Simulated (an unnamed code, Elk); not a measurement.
## Where the states of YN lie

```cif
data_structure
_symmetry_space_group_name_H-M 'P 1'
_symmetry_Int_Tables_number 1
_cell_length_a 3.4486
_cell_length_b 3.4486
_cell_length_c 3.4486
_cell_angle_alpha 60.000
_cell_angle_beta 60.000
_cell_angle_gamma 60.000
_cell_volume 29.00
loop_
_atom_site_label
_atom_site_type_symbol
_atom_site_fract_x
_atom_site_fract_y
_atom_site_fract_z
_atom_site_occupancy
Y1 Y 0.00000 0.00000 0.00000 1
N1 N 0.50000 0.50000 0.50000 1
```

The runs use the primitive cell with vectors (0.000, 2.438, 2.438), (2.438, 0.000, 2.438), (2.438, 2.438, 0.000) Å, to which the k mesh refers.

The cell is COD entry 9008768, as deposited and not checked against the literature; nothing was relaxed.

All numbers below come from DFT, PBE, all-electron APW+lo, Dirac cores, scalar-relativistic bands in Elk 11.2.3 with local patches.

Settings: a Γ-centred 10×10×10 k mesh, Fermi–Dirac smearing of 0.0272 eV, R·Kmax = 8 on the mean sphere radius, lmax = 10, no spin polarisation; the unnamed code's LAPW agrees with Elk's plain run of this crystal within 0.15 eV in the gap (where the two part, Elk's levels and gaps are left out).

(1) Which of the resolved shells contributes most in the top eV of the valence band?

(2) Tabulate the density of states.

Answers

(1) N p, with 56 % of all states there; Y d follows with 8 %.

(2) States per eV and cell, averaged over 0.6 eV, from -12.6 to 6.9 eV, with energies (bin centres) from the valence-band top; empty bins are left out. The partial columns, the largest 4 alone, are parts inside the muffin-tin spheres by angular momentum, or the part between the spheres (interstitial), summed over atoms of an element.
```json
{"E (eV)": "-12.4", "total": "0.85", "interstitial": "0.20", "Y d": "0.02", "N p": "0.00", "N s": "0.58"}
{"E (eV)": "-11.8", "total": "2.12", "interstitial": "0.45", "Y d": "0.05", "N p": "0.00", "N s": "1.46"}
{"E (eV)": "-11.2", "total": "0.46", "interstitial": "0.09", "Y d": "0.01", "N p": "0.00", "N s": "0.32"}
{"E (eV)": "-4.3", "total": "0.02", "interstitial": "0.01", "Y d": "0.00", "N p": "0.01", "N s": "0.00"}
{"E (eV)": "-3.7", "total": "0.36", "interstitial": "0.16", "Y d": "0.03", "N p": "0.13", "N s": "0.00"}
{"E (eV)": "-3.1", "total": "1.17", "interstitial": "0.51", "Y d": "0.11", "N p": "0.46", "N s": "0.01"}
{"E (eV)": "-2.5", "total": "1.29", "interstitial": "0.51", "Y d": "0.12", "N p": "0.55", "N s": "0.01"}
{"E (eV)": "-2.0", "total": "2.96", "interstitial": "1.01", "Y d": "0.39", "N p": "1.42", "N s": "0.01"}
{"E (eV)": "-1.4", "total": "3.09", "interstitial": "1.06", "Y d": "0.34", "N p": "1.52", "N s": "0.01"}
{"E (eV)": "-0.8", "total": "1.30", "interstitial": "0.42", "Y d": "0.11", "N p": "0.70", "N s": "0.00"}
{"E (eV)": "-0.2", "total": "0.19", "interstitial": "0.06", "Y d": "0.01", "N p": "0.11", "N s": "0.00"}
{"E (eV)": "0.3", "total": "0.02", "interstitial": "0.01", "Y d": "0.01", "N p": "0.00", "N s": "0.00"}
{"E (eV)": "0.9", "total": "0.12", "interstitial": "0.06", "Y d": "0.05", "N p": "0.01", "N s": "0.00"}
{"E (eV)": "1.5", "total": "0.25", "interstitial": "0.11", "Y d": "0.10", "N p": "0.03", "N s": "0.00"}
{"E (eV)": "2.1", "total": "0.38", "interstitial": "0.16", "Y d": "0.15", "N p": "0.05", "N s": "0.00"}
{"E (eV)": "2.7", "total": "0.56", "interstitial": "0.23", "Y d": "0.24", "N p": "0.07", "N s": "0.00"}
{"E (eV)": "3.2", "total": "0.79", "interstitial": "0.32", "Y d": "0.34", "N p": "0.10", "N s": "0.00"}
{"E (eV)": "3.8", "total": "0.89", "interstitial": "0.34", "Y d": "0.40", "N p": "0.12", "N s": "0.00"}
{"E (eV)": "4.4", "total": "0.78", "interstitial": "0.29", "Y d": "0.37", "N p": "0.09", "N s": "0.01"}
{"E (eV)": "5.0", "total": "1.04", "interstitial": "0.36", "Y d": "0.51", "N p": "0.12", "N s": "0.02"}
{"E (eV)": "5.6", "total": "1.69", "interstitial": "0.52", "Y d": "0.86", "N p": "0.21", "N s": "0.04"}
{"E (eV)": "6.1", "total": "2.15", "interstitial": "0.60", "Y d": "1.18", "N p": "0.24", "N s": "0.05"}
{"E (eV)": "6.7", "total": "1.99", "interstitial": "0.51", "Y d": "1.20", "N p": "0.16", "N s": "0.05"}
```

Wall time with 2 atoms in the input: unnamed code, 7.8 s, on one thread (processor not recorded). The unnamed code was a development build.
